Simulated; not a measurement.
A run of the program:

Contents of input.yaml:

```yaml
crystal:
  lattice:
    - [0.0, 3.0393308489, 3.0393308489]
    - [3.0393308489, 0.0, 3.0393308489]
    - [3.0393308489, 3.0393308489, 0.0]
  atoms:
    - { symbol: Lu, position: [0.0, 0.0, 0.0] }
    - { symbol: Sb, position: [0.5, 0.5, 0.5] }
hamiltonian:
  xc: { exchange: pbe, correlation: pbe, exx: { coeff: 0.4, omega: 0.2 } }
  pseudopotentials: { kind: paw }
kpoints:
  mp_grid: { grid: [4, 4, 4] }
scf:
  occupations: { method: fermi_dirac, width: 0.05 }
output:
  forces: true
  stress: true
  eigenvalues: true
  write_density: true
  write_potential: true
  elf: true
  volumetric_format: npy
```

Potentials or basis: built-in PAW.

The run is started by

```console
$ dft run input.yaml --threads 2 --pin off --max-ram 5632MiB --backend cpu --events-out ev --progress --plain --runs-dir out
```

Hardware: 2 threads of Arm Neoverse V2 (shared host).

Question: Estimate the wall time of this run.

Answer: Run time: 14 s on 2 threads of Arm Neoverse V2 (shared host), peak memory 0.83 GiB. Counts: scf iterations 20, plane waves 1067, k points 8, bands 24.
